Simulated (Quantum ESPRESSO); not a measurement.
Crystal: BiClO.

```xyz
6
Lattice="3.8855 0.0000 0.0000 0.0000 3.8855 0.0000 0.0000 0.0000 7.3489" Properties=species:S:1:pos:R:3 pbc="T T T"
Bi    0.0000    1.9428    4.9308
Bi    1.9428    0.0000    2.4181
Cl    1.9428    0.0000    6.2671
Cl    0.0000    1.9428    1.0818
O     1.9428    1.9428    3.6745
O     0.0000    0.0000    3.6745
```

Base run:

- Program: Quantum ESPRESSO 7.5
- Functional: PBEsol
- Potentials or basis: PseudoDojo 0.4.1 SR PBEsol standard
- Cutoff: 1143 eV
- Density cutoff: 4572 eV
- k mesh: 7 × 7 × 4
- Occupations: fermi-dirac, width 0.05 eV
- Spin: no spin polarisation

Its results: band gap on the k mesh 2.51 eV, indirect (least direct gap 2.90 eV); pressure 0.2 GPa; largest force 0.190 eV/Å.

The run is repeated on the same cell with these changes: functional from PBEsol to LDA; potentials or basis from PseudoDojo 0.4.1 SR PBEsol standard to PseudoDojo 0.4.1 SR LDA standard. What comes out?

Band gap on the k mesh 2.49 eV, indirect (least direct gap 2.85 eV); pressure -2.8 GPa; largest force 0.112 eV/Å.

Caveats: spin-orbit coupling is left out, which as a rule narrows the gap of such compounds by several tenths of an eV; some levels on the path didn't converge (some runs).

Wall times with 6 atoms in the input: PBEsol band structure, 5.4 min; LDA band structure, 5.5 min. They ran on 2 MPI ranks of Arm Neoverse V2. Each time covers all that its run computed. The hosts were shared, so the times are rough.
